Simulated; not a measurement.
## RbCl: do energies and stresses tell the same story?

These are results of an electronic-structure code, DFT PBE, scalar-relativistic, plane waves, PAW, not measurements.

Plane waves to 420 eV, a k mesh through Γ of 6×6×6 on the computed 2-atom cell and Gaussian smearing (0.02 eV); no spin polarisation.

Relaxed cell: Pm-3m, a = 3.998 Å, b = 3.998 Å, c = 3.998 Å, α = 90.00°, β = 90.00°, γ = 90.00°, 2 atoms in the primitive cell. This CsCl-type form isn't the usual stable structure of the compound.

Energies at zero smearing and pressures from the stress tensor, at volumes with shape and atoms relaxed:
| V (Å³/atom) | E − E(first) (meV/atom) | P (GPa) |
| --- | --- | --- |
| 28.128 | 0.00 | 2.967 |
| 29.087 | -14.87 | 2.029 |
| 30.046 | -24.59 | 1.245 |
| 31.005 | -30.03 | 0.590 |
| 31.964 | -31.87 | 0.042 |
| 32.922 | -30.70 | -0.418 |
| 33.881 | -27.01 | -0.803 |
| 35.160 | -18.88 | -1.220 |

**Question.** Check P = −dE/dV between neighbouring volumes, and get the bulk modulus from the pressures alone.

**Answer.** With 1 eV/Å³ = 160.2 GPa:
```csv
middle V (Å³/atom),−ΔE/ΔV (GPa),mean P (GPa)
28.607,2.484,2.498
29.566,1.625,1.637
30.525,0.908,0.918
31.484,0.308,0.316
32.443,-0.195,-0.188
33.402,-0.616,-0.610
34.521,-1.020,-1.012
```

The two differ by 0.014 GPa at most. The mean of two end pressures misses the average over a step by about ΔV² P″/12, up to 0.014 GPa here; with that taken off 0.000 GPa remains. Around V = 31.964 Å³/atom, the two neighbours give B = −V ΔP/ΔV = 31.964 × 1.008 / 1.918 = 16.8 GPa, against B0 = 16.5 GPa from the Birch–Murnaghan fit of the energies.

Wall-clock times with 2 atoms in the input, where recorded: PBE single point (8 runs), 1.1 to 11 s each; PBE cell relaxation, 5.1 s. They ran on one thread of Arm Neoverse V1. Launch command: `dft run input.yaml --threads 1 --pin off --max-ram 2560MiB --backend cpu --events-out ev --progress --plain --runs-dir out`. Each time covers all that its run computed. The hosts were shared, so the times are rough. The program was a development build.
